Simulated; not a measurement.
Density of states of AlP (P6_3mc, a = 3.888 Å, b = 3.888 Å, c = 6.381 Å, α = 90.00°, β = 90.00°, γ = 120.00°), in states per eV and primitive cell, averaged over bins of 0.5 eV. Level of theory: DFT PBE, scalar-relativistic, plane waves, PAW.

Cutoff 420 eV; k points 9×9×4 on the computed 4-atom cell (Γ-centred); Gaussian smearing, width 0.02 eV; no spin polarisation.

The cell is relaxed at this level. The states (both spins) are summed by tetrahedra on a 14×14×6 mesh at the self-consistent density. Energies are bin centres; the table starts no lower than −8 eV and ends at 6 eV, or lower where the solved bands end.

The gap is 1.96 eV at this level, with the zero inside it.

| E − E_F (eV) | total | P 3p | Al 3p | Al 3s | P 3s |
| --- | --- | --- | --- | --- | --- |
| -6.30 | 1.86 | 1.04 | 0.18 | 0.60 | 0.03 |
| -5.80 | 2.59 | 1.44 | 0.23 | 0.80 | 0.11 |
| -5.30 | 1.44 | 0.82 | 0.15 | 0.35 | 0.12 |
| -4.80 | 0.98 | 0.57 | 0.18 | 0.14 | 0.09 |
| -4.30 | 1.90 | 1.13 | 0.52 | 0.15 | 0.07 |
| -3.80 | 2.11 | 1.32 | 0.58 | 0.13 | 0.07 |
| -3.30 | 2.46 | 1.62 | 0.66 | 0.11 | 0.05 |
| -2.80 | 3.31 | 2.29 | 0.85 | 0.10 | 0.04 |
| -2.30 | 4.13 | 3.03 | 0.95 | 0.07 | 0.03 |
| -1.80 | 2.35 | 1.85 | 0.43 | 0.02 | 0.01 |
| -1.30 | 0.84 | 0.72 | 0.10 | 0.00 | 0.00 |
| -0.80 | 0.02 | 0.01 | 0.00 | 0.00 | 0.00 |
| -0.30 | 0.00 | 0.00 | 0.00 | 0.00 | 0.00 |
| 0.20 | 0.00 | 0.00 | 0.00 | 0.00 | 0.00 |
| 0.70 | 0.00 | 0.00 | 0.00 | 0.00 | 0.00 |
| 1.20 | 0.56 | 0.05 | 0.22 | 0.12 | 0.09 |
| 1.70 | 1.89 | 0.24 | 0.79 | 0.33 | 0.25 |
| 2.20 | 2.80 | 0.39 | 1.13 | 0.50 | 0.35 |
| 2.70 | 2.66 | 0.48 | 0.92 | 0.54 | 0.25 |
| 3.20 | 3.09 | 0.55 | 1.15 | 0.50 | 0.21 |
| 3.70 | 3.11 | 0.52 | 1.43 | 0.31 | 0.17 |
| 4.20 | 2.73 | 0.49 | 1.22 | 0.26 | 0.12 |
| 4.70 | 3.19 | 0.57 | 1.29 | 0.27 | 0.16 |
| 5.20 | 2.18 | 0.36 | 0.84 | 0.15 | 0.12 |
| 5.70 | 2.82 | 0.46 | 0.90 | 0.18 | 0.10 |

The columns after the total are the Löwdin projections on the occupied valence shells of the potentials. The rest of the total lies in shells that are empty in the free atom, which aren't projected, and between the atoms.

This wurtzite form isn't the usual stable structure of the compound.

Cost: 1 run of about 1 core-minutes, on Intel Xeon Platinum 8488C (Sapphire Rapids) (shared hosts).